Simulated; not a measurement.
**CdSe with potassium replacing Cd: what each run costs**

CdSe with potassium replacing Cd, cell charge -1. Cell: 32 atoms, space group P3m1, a = 8.600 Å, b = 8.600 Å, c = 14.040 Å, α = 90.00°, β = 90.00°, γ = 120.00°.

All runs are DFT with the program on 4 threads of Intel Xeon 6975P-C (Granite Rapids) (x86_64; 16 cores open to the job, memory cap 8.0 GiB, no GPU), a shared host.

(1) Rank the runs by wall time, shortest first.
A. single point, PBE, 420 eV, 3×3×2 k-points, smearing 0.01 eV
B. single point at relaxed positions, r2SCAN, 500 eV, 3×3×2 k-points, smearing 0.01 eV
C. relaxation of the ions, PBE, 420 eV, 3×3×2 k-points, smearing 0.01 eV

## Answers

(1) A (46 s, 5.3 GiB), B (87 s, 5.7 GiB), C (3.8 min, 5.5 GiB).
